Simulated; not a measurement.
# GdTiGe (I4/mmm): other levels of theory at one geometry

Aim: keep the cell of GdTiGe (I4/mmm) fixed and change the level of theory, to see how the gap, the moments and the pressure move.

Computed with an electronic-structure code (DFT at several levels, plane waves, PAW, unless a step's input says otherwise).

1 further run of the same task is left out (it didn't finish).

### 1 The starting structure

The structure is tetragonal, space group I4/mmm (No. 139). Conventional cell: a = 4.073 Å, b = 4.073 Å, c = 15.671 Å, α = 90.00°, β = 90.00°, γ = 90.00°. Gd (site symmetry 4mm) has 5 Ge at 3.01 to 3.22 Å and 4 Ti at 3.42 Å as nearest neighbours. Ti (site symmetry mmm) has 4 Ge at 2.77 Å and 4 Ti at 2.88 Å as nearest neighbours. Around Ge (site symmetry 4mm) lie 4 Ti at 2.77 Å and 4 Gd at 3.01 Å.

Structure file:

```
Gd Ti Ge
1.0
    -2.03658    2.03658    7.83532
     2.03658   -2.03658    7.83532
     2.03658    2.03658   -7.83532
Gd Ti Ge
2 2 2
Direct
  0.32477 0.32477 0.00000
  0.67523 0.67523 0.00000
  0.50000 0.00000 0.50000
  0.00000 0.50000 0.50000
  0.11942 0.11942 0.00000
  0.88058 0.88058 0.00000
```

An earlier run at PBE+U (U_eff = 6 eV on Gd 4f) left this cell at 21.666 Å³/atom and -0.05 GPa (8×8×8 mesh), a metal on this mesh, moments in the atoms' spheres Gd 7.30; Ti 0.77; Ge -0.06 μB.

Levels to run: PBE+U with U = 5 eV on Gd 4f; PBE+U with U = 2 eV on Gd 4f. Hardware: 4 threads of Arm Neoverse V1, shared host.

### 2 PBE+U with U = 5 eV on Gd 4f

The input, input.yaml:

```yaml
crystal:
  lattice:
    - [-2.0365828163, 2.0365828163, 7.8353187728]
    - [2.0365828163, -2.0365828163, 7.8353187728]
    - [2.0365828163, 2.0365828163, -7.8353187728]
  atoms:
    - { symbol: Gd, position: [0.3247706226, 0.3247706226, 0.0], spin: 8.03 }
    - { symbol: Gd, position: [0.6752293774, 0.6752293774, 0.0], spin: 8.03 }
    - { symbol: Ti, position: [0.5, 0.0, 0.5] }
    - { symbol: Ti, position: [0.0, 0.5, 0.5] }
    - { symbol: Ge, position: [0.1194165643, 0.1194165643, 0.0] }
    - { symbol: Ge, position: [0.8805834357, 0.8805834357, 0.0] }
basis:
  ecutwfc: 420
  ecutrho_ratio: 4
kpoints:
  mp_grid: { grid: [8, 8, 8] }
hamiltonian:
  xc: pbe
  hubbard: { sites: [{ species: Gd, l: f, u_eff: 5.0 }] }
scf:
  occupations: { method: gaussian, width: 0.05 }
  lower_state_search: "off"
output:
  forces: true
  stress: true
  eigenvalues: true
  populations: true
  hubbard: { sites: [{ species: Gd, l: f }] }
  dos: { projected: true, de: 0.02 }
magnetization:
  spin_polarized: true
checkpoint:
  read: start.run
  write: ck
  compress: false
  write_wavefunctions: false
  write_every: 100000
```

start.run holds the state of a PBE+U run on this cell.

Launch:

```console
$ dft run input.yaml --threads 4 --pin off --max-ram 8192MiB --backend cpu --events-out ev --progress --plain --runs-dir out
```

What it wrote:

```text
Warning: checkpoint.read: the saved state's DFT+U term is not this run's: site 0 `u_ev`: saved 6, current 5. As far as this difference goes, the run starts from the state. It converges under its own deck, and can end on the saved state's solution where another lies lower in energy: compare its result with that of a run that reads no state
Warning: RAYON_NUM_THREADS=4 ignored (pool sized by the plan → 4); use --threads N
basis.fft_grid_basis auto: the FFT boxes are laid along the combinations [[1, 0, 1], [0, 1, 1], [0, 0, 1]] of the cell's own vectors, 4.073, 4.073 and 8.348 Å long. The dense box has 30×30×60 points. Along the cell's own vectors, as sized, it would have 60×60×60, 4.00 times as many. Of the 16 symmetry operations that the crystal satisfies within crystal.symmetry.tolerance (time reversal apart; of a slab, those that keep its plane) the dense box along the cell's own vectors carries 16, and the one as laid loses 12 of those. basis.fft_grid_basis: typed keeps the cell's own vectors: state it where this run's energies or levels are differenced outside the engine with another run's, or held beside a run that keeps those vectors.
Gd: projections on atomic orbitals take those of the free atom [Kr 4d10] 4f7 5s2 5p6 5d1 6s2, of charge +0.00 (hamiltonian.pseudopotentials.projection_atoms); the dataset's partial waves leave at most 2.5e-4 of an orbital's norm unspanned inside its sphere
Ti: projections on atomic orbitals take those of the free atom [Ne] 3s2 3p6 3d2 4s2, of charge +0.00 (hamiltonian.pseudopotentials.projection_atoms); the dataset's partial waves leave at most 4.1e-7 of an orbital's norm unspanned inside its sphere
Ge: projections on atomic orbitals take those of the free atom [Ar] 3d10 4s2 4p2, of charge +0.00 (hamiltonian.pseudopotentials.projection_atoms); the dataset's partial waves leave at most 1.2e-6 of an orbital's norm unspanned inside its sphere
Engine: dft, aarch64-unknown-linux-gnu
Pseudopotentials: kind: paw
Pseudopotential: Gd, paw, valence charge 18, recommended cutoff 420 eV (normal), Gd.paw
Pseudopotential: Ti, paw, valence charge 12, recommended cutoff 420 eV (normal), Ti.paw
Pseudopotential: Ge, paw, valence charge 14, recommended cutoff 420 eV (normal), Ge.paw
Functional definition: PBE
  parameter kappa = 0.804
  parameter beta = 0.06672455060314922
  exchange = pbe_x(kappa = kappa, mu = beta*pi^2/3)
  correlation = pbe_c(beta = beta)
Crystal: 6 atoms, lattice volume = 129.993 Å³
Basis set: ecut = 420 eV, 2511 PW (Γ), FFT grids on a1+a3, a2+a3, a3, exchange–correlation on 60×60×120 points (8 copies of the dense FFT grid, shifted against one another)
Bands: 63, of which v1, the nominal top of the filled ones, is band 44 counted from 1 (43 counted from 0)
Symmetry: 16 space group operations
Space group: I4/mmm (ITA 139), of the structure as read, at distance tolerance 5.1e-5 Å
Magnetic group: BNS 139.531 (UNI 1191), of the structure as read, at distance tolerance 5.1e-5 Å
k-points: 59 of 512
Non-local potential: Gd, projectors of the file, l = 0: 3, l = 1: 2, l = 2: 2, l = 3: 3
Non-local potential: Ti, projectors of the file, l = 0: 3, l = 1: 2, l = 2: 3, l = 3: 1
Non-local potential: Ge, projectors of the file, l = 0: 2, l = 1: 2, l = 2: 3, l = 3: 1
PAW form: soft (Blöchl's): semilocal exchange-correlation on the pseudo side does not see the compensation charge
PAW one-centre angular grid: Gd, 590 points (default); XC on 64 Gauss nodes
PAW one-centre angular grid: Ti, 590 points (default); XC on 64 Gauss nodes
PAW one-centre angular grid: Ge, 590 points (default); XC on 64 Gauss nodes
Initial density: read from a saved state, or passed on in memory by an earlier SCF of this step, an earlier step, the calling program or the single point that the run made first
Starting moments: Σ|m| = 16.06 μB on 2 of 6 sites; this step starts from the density that it was given
Initial wavefunctions: pseudopotential atomic-orbital guess
Functional: x = pbe(κ = 0.804, μ = 0.2195149727645171), c = pbe(β = 0.06672455060314922)
iter 1 solved again at ethr=1.80e-7 eV; its pass at ethr=3.10e-3 eV (dr2=1.58e-4 eV) is discarded
SCF iter   1: F=—  HF=-32257.636923 eV  |F-HF|=—  |Δ(HF+E_count)|=         —  Δρ=2.74e-4 (↑6.26e-5 ↓2.74e-4)  dr2=1.20e-4  dr2_m=3.10e-5  M=17.651 μB ∫|m|=17.905 μB  β_m=0.30  ethr=1.80e-7  ⟨swp⟩=3.3  Hψ=50418  notcnv=0
preconditioner: auto → Kerker (q_TF=auto, 2.557 Å⁻¹)  [metal: Δε(μ)=0.019 eV  Ē_g=15.640 eV  σ=0.050 eV  W_gap=0.21  n_scr=42 (ndim 8)  ℏωp=26.9 eV  f_vac=0.000  D(μ)=4.05/eV (n_scr^D=32)]
spin=Collinear: Kerker preconditioning applied to the charge; magnetization (m = ρ↑ − ρ↓) channel mixes plain (no charge-response kernel on spin).
SCF iter   2: F=—  HF=-32257.636913 eV  |F-HF|=—  |Δ(HF+E_count)|=   1.03e-5  Δρ=1.89e-4 (↑7.03e-5 ↓1.89e-4)  dr2=2.67e-5  dr2_m=1.95e-5  M=17.651 μB ∫|m|=17.905 μB  β_m=0.56  ethr=1.36e-7  ⟨swp⟩=1.5  Hψ=8560  notcnv=0
SCF iter   3: F=—  HF=-32257.636915 eV  |F-HF|=—  |Δ(HF+E_count)|=   2.33e-6  Δρ=6.35e-5 (↑1.83e-5 ↓6.35e-5)  dr2=1.33e-5  dr2_m=1.27e-6  M=17.652 μB ∫|m|=17.905 μB  β_m=0.58  ethr=3.03e-8  ⟨swp⟩=2.2  Hψ=10033  notcnv=0
SCF iter   4: F=—  HF=-32257.636914 eV  |F-HF|=—  |Δ(HF+E_count)|=   1.12e-6  Δρ=1.73e-5 (↑1.73e-5 ↓7.15e-6)  dr2=7.38e-7  dr2_m=1.11e-7  M=17.652 μB ∫|m|=17.905 μB  β_m=0.54  ethr=1.51e-8  ⟨swp⟩=1.8  Hψ=8111  notcnv=0
SCF iter   5: F=—  HF=-32257.636914 eV  |F-HF|=—  |Δ(HF+E_count)|=   3.51e-9  Δρ=8.05e-6 (↑8.05e-6 ↓7.76e-6)  dr2=1.80e-7  dr2_m=4.94e-8  M=17.652 μB ∫|m|=17.906 μB  β_m=0.77  ethr=8.38e-10  ⟨swp⟩=2.3  Hψ=10451  notcnv=0
SCF iter   6: F=-32257.636914 eV  HF=-32257.636914 eV  |F-HF|=1.71e-8  |Δ(HF+E_count)|=   1.06e-7  Δρ=2.99e-6 (↑2.99e-6 ↓2.12e-6)  dr2=2.62e-8  dr2_m=4.78e-9  M=17.652 μB ∫|m|=17.906 μB  ethr=1.14e-10  ⟨swp⟩=6.1  Hψ=28305  notcnv=0
SCF 1 converged in 6 iterations: F = -32257.636914 eV  dr2 = 2.62e-8
SCF converged after 6 iterations
Magnetization: 17.6524 μB (52.8262 up, 35.1738 down)
Absolute magnetization: 17.9016 μB (∫|ρ↑−ρ↓|, with the PAW one-centre terms)
Spin contamination: 0.0580 ħ² per cell (⟨S²⟩ above its minimum at these occupations)
Per-site moments (μB) at R_I (Å): [(7.297282626351819, 1.2416389382942772), (7.297282626351819, 1.2416389382942772), (0.7742244402681009, 1.1408857683878861), (0.7742244402681018, 1.1408857683878861), (-0.0560971255986236, 1.1408857683878861), (-0.05609712559862366, 1.1408857683878861)]
Free energy (F): -32257.636914 eV
Harris-Foulkes:  -32257.636914 eV  (|F-HF|=1.71e-8)
Internal energy: -32257.631865 eV  (E = F + TS)
E sigma→0 (E₀):  -32257.634389 eV
Entropy (-TS):   -0.005049 eV (-0.842 meV/atom)
Fermi energy:    12.902436 eV
--- Per-component energies (eV) ---
  E_band       = -558.382553
  E_kinetic    = 1581.359286
  E_local      = -10044.605169  (includes V_loc(G=0)·N_el)
  E_nonlocal   = 1422.217396
  E_hartree    = 4286.884236
  E_xc         = -817.947430
  E_vxc        = -885.955682  (∫ρ·V_xc dr)
  E_hubbard    = 0.106718  (on-site DFT+U / exact-exchange correction)
  E_vhub       = -34.848716  (the Hubbard potential's part of the band-sum identity)
  E_paw        = -19029.599206  (= ΣΔE_a)
  E_vpaw       = -1170.319375  (= ΣTr[D̂ρ^β])
  E_aug_tail   = 0.000849  (compensation charges beyond the density's cutoff)
  E_ewald      = -9656.048545
  E_smearing   = -0.005049  (= −TS)
  E_closure    = -0.000000  (closes the sum)
  Σ components = -32257.636914   (vs F -32257.636914, Δ=0.00e0)
--- Forces (eV/Å), atoms counted from 1 ---
  atom   1  Gd     0.00000000     0.00000000     0.00212788
  atom   2  Gd     0.00000000     0.00000000    -0.00212788
  atom   3  Ti     0.00000000     0.00000000    -0.00000000
  atom   4  Ti     0.00000000     0.00000000     0.00000000
  atom   5  Ge     0.00000000    -0.00000000     0.00457514
  atom   6  Ge     0.00000000    -0.00000000    -0.00457514
  max |Σ_I F_I| component: 4.77e-18 eV/Å
--- Stress (GPa, compression-positive) ---
       -0.097143      -0.000000      -0.000000
       -0.000000      -0.097143      -0.000000
        0.000000      -0.000000      -0.088055
  P = ⅓ Tr σ = -0.0941 GPa (-0.941 kbar)
--- Band table (eV; the first three rows and the last of 118) ---
  k-point 0 ↑: bands = ["-44.3004", "-44.2090", "-32.2611", "-32.2325", "-20.7054", "-20.7054", "-20.5725", "-20.4806", "-20.3497", "-20.3497", "-10.6935", "-10.6872", "-10.6872", "-10.6850", "-10.6846", "-10.6806", "-10.6806", "-10.6799", "-10.6771", "-10.6696", "-9.7197", "-9.6648", "-9.6648", "-9.5494", "-9.5375", "-9.5375", "3.3411", "4.6125", "5.4985", "5.5170", "5.5170", "5.5222", "5.5340", "5.5340", "5.5500", "5.5559", "5.5592", "5.5699", "5.5699", "5.5739", "5.5739", "5.5813", "8.2396", "10.4089", "11.1313", "11.1313", "11.2797", "11.4719", "11.7875", "12.3930", "12.4258", "12.5325", "12.5325", "13.9621", "13.9621", "15.0804", "15.1171", "15.1171", "15.1843", "15.3806", "15.5783", "16.0208", "16.1936"]
  k-point 1 ↑: bands = ["-44.2936", "-44.2156", "-32.2578", "-32.2333", "-20.7144", "-20.6517", "-20.5655", "-20.4871", "-20.4079", "-20.3439", "-10.6962", "-10.6946", "-10.6905", "-10.6887", "-10.6821", "-10.6808", "-10.6787", "-10.6781", "-10.6758", "-10.6697", "-9.7265", "-9.6838", "-9.6828", "-9.5520", "-9.5484", "-9.5292", "3.6011", "4.7427", "5.5049", "5.5204", "5.5216", "5.5226", "5.5353", "5.5362", "5.5434", "5.5515", "5.5570", "5.5693", "5.5697", "5.5758", "5.5766", "5.5941", "8.5289", "10.3803", "10.8254", "11.0053", "11.2641", "11.3134", "11.5023", "12.0025", "12.0143", "12.4456", "13.1790", "13.5132", "14.1480", "14.9690", "14.9792", "15.0611", "15.3152", "15.4270", "15.6665", "15.7944", "15.8734"]
  k-point 2 ↑: bands = ["-44.2772", "-44.2315", "-32.2497", "-32.2354", "-20.7388", "-20.5487", "-20.5441", "-20.5223", "-20.5027", "-20.3285", "-10.7062", "-10.7049", "-10.6909", "-10.6850", "-10.6848", "-10.6791", "-10.6781", "-10.6758", "-10.6736", "-10.6694", "-9.7378", "-9.7301", "-9.7016", "-9.5898", "-9.5754", "-9.5102", "4.1958", "4.9302", "5.5205", "5.5218", "5.5304", "5.5316", "5.5401", "5.5428", "5.5508", "5.5510", "5.5586", "5.5628", "5.5670", "5.5692", "5.5799", "5.6419", "9.2845", "9.9145", "10.2668", "10.2766", "10.9433", "11.1675", "11.6183", "12.1128", "12.2654", "12.2808", "12.3817", "13.1648", "14.4460", "14.7642", "14.7888", "14.7996", "15.0577", "15.5341", "15.6510", "16.0417", "16.4805"]
  k-point 58 ↓: bands = ["-43.5937", "-43.5049", "-29.0355", "-28.9996", "-19.9717", "-19.9717", "-19.9004", "-19.8079", "-19.6234", "-19.6234", "-10.6937", "-10.6935", "-10.6925", "-10.6925", "-10.6908", "-10.6907", "-10.6907", "-10.6887", "-10.6877", "-10.6862", "-7.2828", "-7.2512", "-7.2512", "-7.1013", "-7.1013", "-7.0974", "3.8300", "4.3394", "9.0864", "10.9514", "11.3876", "11.3876", "11.4751", "12.4406", "12.7305", "13.0545", "13.0545", "13.3254", "14.1785", "14.9138", "14.9138", "15.1584", "15.3650", "15.3650", "15.5266", "15.5266", "15.5852", "15.7857", "15.8920", "15.8980", "15.9003", "15.9003", "15.9246", "15.9727", "15.9727", "16.0074", "16.1407", "16.1658", "16.3122", "16.4101", "16.4101", "16.8032", "16.8032"]
Occupation matrices written to <dir>
--- Löwdin populations: 6 sites ---
  site symbol       q [e]    m [muB]
     0     Gd     17.7632     7.8469
     1     Gd     17.7632     7.8469
     2     Ti     11.4510     1.0083
     3     Ti     11.4510     1.0083
     4     Ge     14.6416    -0.0895
     5     Ge     14.6416    -0.0895
  spilling = 0.003279 (of n_electrons = 88.000000)
--- Occupation matrices: 2 shells (run DFT+U table (all-electron-ortho-atomic); ε = 5.74e-4) ---
  Gd0 f_4F: site group C4v (4mm)
  Gd0 f_4F up     Tr n = 6.9955  λ = 0.999 0.999 0.999 0.999 0.999 0.999 1.000  [7× z3 0.14 E(0.57)]
  Gd0 f_4F dn     Tr n = 0.0169  λ = 0.001 0.001 0.001 0.003 0.003 0.003 0.003  [3× z(x2-y2) 0.33 E(0.67) | 4× z3 0.25 E(0.50)]
  Gd1 f_4F: site group C4v (4mm)
  Gd1 f_4F up     Tr n = 6.9955  λ = 0.999 0.999 0.999 0.999 0.999 0.999 1.000  [7× z3 0.14 E(0.57)]
  Gd1 f_4F dn     Tr n = 0.0169  λ = 0.001 0.001 0.001 0.003 0.003 0.003 0.003  [3× z(x2-y2) 0.33 E(0.67) | 4× z3 0.25 E(0.50)]
  Tr n, λ and their labels are of the run-group-symmetrised matrices; stabiliser: 16 of 32 elements of G0×{1,Θ} (closed), max defect 2.8e-15 at τ = 1.2e-4
```

Wall time 25 s (4 threads of Arm Neoverse V1, shared host); peak memory 1.3 GiB.

Read off: volume 21.666 Å³/atom, pressure -0.09 GPa, no gap, moments in the atoms' spheres Gd 7.30; Ti 0.77; Ge -0.06 μB.

Counts of states by energy window, in eV from the Fermi level:

```
from  to    up  down  Ti 3d  Gd 5d  Ge 4p
  -7  -6  0.00  0.00   0.00   0.00   0.00
  -6  -5  0.00  0.00   0.00   0.00   0.00
  -5  -4  0.36  0.00   0.03   0.05   0.15
  -4  -3  1.45  1.07   0.27   0.44   1.08
  -3  -2  1.59  1.79   0.68   0.51   1.57
  -2  -1  3.58  2.76   1.90   1.42   2.61
  -1   0  3.72  1.42   2.45   1.56   0.67
   0   1  1.52  3.58   2.96   1.49   0.28
   1   2  3.96  2.80   4.38   1.66   0.22
```

Below -7 eV the file holds 18.0 more states, down to its end at -10 eV.

The projection uses the shells of the potentials' files: it has no valence p orbitals on Ti, so such weight is missing from the shares.

How the shells are filled (orbitals counted by the eigenvalues of the occupation matrices):

```csv
shell,channel,electrons,over 0.8,0.2 to 0.8,under 0.2
Gd 4f (atom 1),up,7.00,7,0,0
Gd 4f (atom 1),down,0.02,0,0,7
```

(Continued in part 2 of 2.)
